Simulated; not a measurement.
Input and command of a calculation (plane waves; scalar-relativistic PAW potentials unless the input names others):

```yaml
crystal:
  lattice:
    - [0.0, 2.1170743423, 2.1170743423]
    - [2.1170743423, 0.0, 2.1170743423]
    - [2.1170743423, 2.1170743423, 0.0]
  atoms:
    - { symbol: Ni, position: [0.0, 0.0, 0.0], spin: 1.6 }
    - { symbol: O, position: [0.5, 0.5, 0.5], spin: 0.32 }
basis:
  ecutwfc: 420
kpoints:
  mp_grid: { grid: [18, 18, 18] }
hamiltonian:
  xc: pbe
  hubbard: { sites: [{ species: Ni, l: f, u_eff: 4.0 }] }
scf:
  occupations: { method: gaussian, width: 0.1 }
  max_iter: 75
output:
  forces: true
  eigenvalues: true
  stress: true
magnetization:
  spin_polarized: true
```

```bash
dft run input.yaml --threads 1 --pin off --max-ram 2560MiB --backend cpu --events-out ev --progress --plain --runs-dir out
```

What is wrong with this input?

The program refuses it, because of a U on a shell that isn't there (hamiltonian.hubbard: not typed → {"sites": [{"species": "Ni", "l": "f", "u_eff": 4.0}]}). Without that key it is accepted.

Abridged log:
```
Error: inconsistent input (hamiltonian.hubbard.sites[].l, hamiltonian.hubbard.sites[].shell): the file of Ni doesn't list 4f, and it can't be added: PBE doesn't bind the shell 4f of the free atom, whose level lies at +1.11 eV. Type an atom or ion with it (hamiltonian.pseudopotentials.projection_atoms), take another file or name another shell
```